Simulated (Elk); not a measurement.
# Band structure of Sn

```yaml
crystal:
  lattice:
    - [0.00000, 3.28499, 3.28499]
    - [3.28499, 0.00000, 3.28499]
    - [3.28499, 3.28499, 0.00000]
  atoms:
    - { symbol: Sn, position: [0.50000, 0.50000, 0.50000] }
    - { symbol: Sn, position: [0.75000, 0.75000, 0.75000] }
```

Atoms are numbered in the order listed.

Structure from Materials Project entry mp-117 (possibly hypothetical), not relaxed further.

No spin–orbit coupling, which matters for the heavy atoms here.

Level of theory: Elk 11.2.3 with local patches, DFT, PBE, all-electron APW+lo, Dirac cores, scalar-relativistic bands.

The runs use a Γ-centred 8×8×8 k mesh, Fermi–Dirac smearing of 0.0544 eV, R·Kmax = 8 on the mean sphere radius, lmax = 10, no spin polarisation; no run of a second program bears this one out, and levels, gaps and moments can depend on Elk's basis and start.

Points in fractions of the reciprocal vectors of this cell: Γ (0, 0, 0), X (0.5, 0, 0.5), U (0.625, 0.25, 0.625), K (0.375, 0.375, 0.75), L (0.5, 0.5, 0.5), W (0.5, 0.25, 0.75). The path joins them by straight lines in the order Γ–X–U–K–Γ–L–W–X; legs that retrace an earlier one aren't tabulated. Energies are in eV from the Fermi level.

(1) Metal or insulator at this level of theory?

(2) Tabulate bands 17 to 23, counted from the lowest band of the run, along the path.

Results:

(1) No gap opens: metallic or semimetallic.

(2) 
```json
{"k (1/Å)": "0.00", "point": "Γ", "band 17": "-10.29", "band 18": "-0.84", "band 19": "0.14", "band 20": "0.14", "band 21": "0.14", "band 22": "2.21", "band 23": "2.21"}
{"k (1/Å)": "0.14", "point": "", "band 17": "-10.23", "band 18": "-1.53", "band 19": "-0.14", "band 20": "-0.14", "band 21": "0.81", "band 22": "2.02", "band 23": "2.57"}
{"k (1/Å)": "0.27", "point": "", "band 17": "-10.04", "band 18": "-2.56", "band 19": "-0.68", "band 20": "-0.68", "band 21": "1.62", "band 22": "1.68", "band 23": "3.35"}
{"k (1/Å)": "0.41", "point": "", "band 17": "-9.73", "band 18": "-3.59", "band 19": "-1.22", "band 20": "-1.22", "band 21": "1.24", "band 22": "2.16", "band 23": "4.28"}
{"k (1/Å)": "0.55", "point": "", "band 17": "-9.29", "band 18": "-4.60", "band 19": "-1.67", "band 20": "-1.67", "band 21": "0.95", "band 22": "2.03", "band 23": "5.25"}
{"k (1/Å)": "0.68", "point": "", "band 17": "-8.74", "band 18": "-5.57", "band 19": "-2.01", "band 20": "-2.01", "band 21": "0.80", "band 22": "1.62", "band 23": "6.23"}
{"k (1/Å)": "0.82", "point": "", "band 17": "-8.08", "band 18": "-6.49", "band 19": "-2.21", "band 20": "-2.21", "band 21": "0.79", "band 22": "1.22", "band 23": "7.12"}
{"k (1/Å)": "0.96", "point": "X", "band 17": "-7.33", "band 18": "-7.33", "band 19": "-2.28", "band 20": "-2.28", "band 21": "0.93", "band 22": "0.93", "band 23": "7.55"}
{"k (1/Å)": "1.07", "point": "", "band 17": "-7.37", "band 18": "-7.28", "band 19": "-2.48", "band 20": "-2.24", "band 21": "0.96", "band 22": "1.31", "band 23": "7.14"}
{"k (1/Å)": "1.18", "point": "", "band 17": "-7.49", "band 18": "-7.12", "band 19": "-2.86", "band 20": "-2.13", "band 21": "1.05", "band 22": "2.21", "band 23": "6.40"}
{"k (1/Å)": "1.29", "point": "U", "band 17": "-7.72", "band 18": "-6.86", "band 19": "-3.14", "band 20": "-1.94", "band 21": "1.19", "band 22": "3.37", "band 23": "5.67"}
{"k (1/Å)": "1.41", "point": "", "band 17": "-7.81", "band 18": "-6.76", "band 19": "-3.14", "band 20": "-2.04", "band 21": "1.55", "band 22": "3.75", "band 23": "4.92"}
{"k (1/Å)": "1.53", "point": "", "band 17": "-7.87", "band 18": "-6.68", "band 19": "-3.07", "band 20": "-2.25", "band 21": "2.35", "band 22": "3.58", "band 23": "4.41"}
{"k (1/Å)": "1.65", "point": "", "band 17": "-7.87", "band 18": "-6.68", "band 19": "-3.07", "band 20": "-2.25", "band 21": "2.35", "band 22": "3.58", "band 23": "4.41"}
{"k (1/Å)": "1.76", "point": "", "band 17": "-7.81", "band 18": "-6.76", "band 19": "-3.14", "band 20": "-2.04", "band 21": "1.55", "band 22": "3.75", "band 23": "4.92"}
{"k (1/Å)": "1.88", "point": "K", "band 17": "-7.72", "band 18": "-6.86", "band 19": "-3.14", "band 20": "-1.94", "band 21": "1.19", "band 22": "3.37", "band 23": "5.67"}
{"k (1/Å)": "2.01", "point": "", "band 17": "-8.10", "band 18": "-6.44", "band 19": "-3.22", "band 20": "-1.66", "band 21": "1.37", "band 22": "4.65", "band 23": "4.97"}
{"k (1/Å)": "2.13", "point": "", "band 17": "-8.56", "band 18": "-5.89", "band 19": "-3.04", "band 20": "-1.31", "band 21": "1.52", "band 22": "4.39", "band 23": "4.48"}
{"k (1/Å)": "2.26", "point": "", "band 17": "-9.03", "band 18": "-5.22", "band 19": "-2.65", "band 20": "-0.94", "band 21": "1.55", "band 22": "3.74", "band 23": "3.99"}
{"k (1/Å)": "2.39", "point": "", "band 17": "-9.46", "band 18": "-4.42", "band 19": "-2.09", "band 20": "-0.58", "band 21": "1.43", "band 22": "3.20", "band 23": "3.40"}
{"k (1/Å)": "2.51", "point": "", "band 17": "-9.81", "band 18": "-3.51", "band 19": "-1.43", "band 20": "-0.27", "band 21": "1.21", "band 22": "2.77", "band 23": "2.92"}
{"k (1/Å)": "2.64", "point": "", "band 17": "-10.08", "band 18": "-2.51", "band 19": "-0.72", "band 20": "-0.04", "band 21": "0.93", "band 22": "2.46", "band 23": "2.56"}
{"k (1/Å)": "2.77", "point": "", "band 17": "-10.24", "band 18": "-1.50", "band 19": "-0.12", "band 20": "0.10", "band 21": "0.55", "band 22": "2.27", "band 23": "2.31"}
{"k (1/Å)": "2.89", "point": "Γ", "band 17": "-10.29", "band 18": "-0.84", "band 19": "0.14", "band 20": "0.14", "band 21": "0.14", "band 22": "2.21", "band 23": "2.21"}
{"k (1/Å)": "3.03", "point": "", "band 17": "-10.23", "band 18": "-1.60", "band 19": "0.01", "band 20": "0.01", "band 21": "0.49", "band 22": "2.38", "band 23": "2.38"}
{"k (1/Å)": "3.17", "point": "", "band 17": "-10.04", "band 18": "-2.78", "band 19": "-0.27", "band 20": "-0.27", "band 21": "0.53", "band 22": "2.75", "band 23": "2.75"}
{"k (1/Å)": "3.31", "point": "", "band 17": "-9.73", "band 18": "-3.94", "band 19": "-0.57", "band 20": "-0.57", "band 21": "0.34", "band 22": "3.08", "band 23": "3.08"}
{"k (1/Å)": "3.45", "point": "", "band 17": "-9.34", "band 18": "-4.98", "band 19": "-0.81", "band 20": "-0.81", "band 21": "0.15", "band 22": "3.24", "band 23": "3.24"}
{"k (1/Å)": "3.58", "point": "", "band 17": "-8.94", "band 18": "-5.77", "band 19": "-0.95", "band 20": "-0.95", "band 21": "0.03", "band 22": "3.28", "band 23": "3.28"}
{"k (1/Å)": "3.72", "point": "L", "band 17": "-8.75", "band 18": "-6.10", "band 19": "-1.00", "band 20": "-1.00", "band 21": "-0.01", "band 22": "3.28", "band 23": "3.28"}
{"k (1/Å)": "3.84", "point": "", "band 17": "-8.70", "band 18": "-6.11", "band 19": "-1.51", "band 20": "-1.08", "band 21": "0.51", "band 22": "3.18", "band 23": "3.44"}
{"k (1/Å)": "3.95", "point": "", "band 17": "-8.57", "band 18": "-6.15", "band 19": "-2.21", "band 20": "-1.32", "band 21": "1.24", "band 22": "3.04", "band 23": "3.95"}
{"k (1/Å)": "4.06", "point": "", "band 17": "-8.35", "band 18": "-6.27", "band 19": "-2.75", "band 20": "-1.67", "band 21": "1.85", "band 22": "3.02", "band 23": "4.70"}
{"k (1/Å)": "4.17", "point": "", "band 17": "-8.05", "band 18": "-6.51", "band 19": "-3.02", "band 20": "-2.08", "band 21": "2.38", "band 22": "3.16", "band 23": "4.85"}
{"k (1/Å)": "4.29", "point": "", "band 17": "-7.69", "band 18": "-6.86", "band 19": "-3.03", "band 20": "-2.49", "band 21": "2.89", "band 22": "3.42", "band 23": "4.23"}
{"k (1/Å)": "4.40", "point": "W", "band 17": "-7.28", "band 18": "-7.28", "band 19": "-2.83", "band 20": "-2.83", "band 21": "3.38", "band 22": "3.38", "band 23": "4.09"}
{"k (1/Å)": "4.52", "point": "", "band 17": "-7.28", "band 18": "-7.28", "band 19": "-2.76", "band 20": "-2.76", "band 21": "2.63", "band 22": "2.63", "band 23": "4.94"}
{"k (1/Å)": "4.64", "point": "", "band 17": "-7.30", "band 18": "-7.30", "band 19": "-2.58", "band 20": "-2.58", "band 21": "1.78", "band 22": "1.78", "band 23": "6.09"}
{"k (1/Å)": "4.76", "point": "", "band 17": "-7.32", "band 18": "-7.32", "band 19": "-2.38", "band 20": "-2.38", "band 21": "1.17", "band 22": "1.17", "band 23": "7.11"}
{"k (1/Å)": "4.88", "point": "X", "band 17": "-7.33", "band 18": "-7.33", "band 19": "-2.28", "band 20": "-2.28", "band 21": "0.93", "band 22": "0.93", "band 23": "7.55"}
```

Run time: the Elk run behind this (2 atoms in its input) took 41 s of wall time on one thread (processor not recorded).
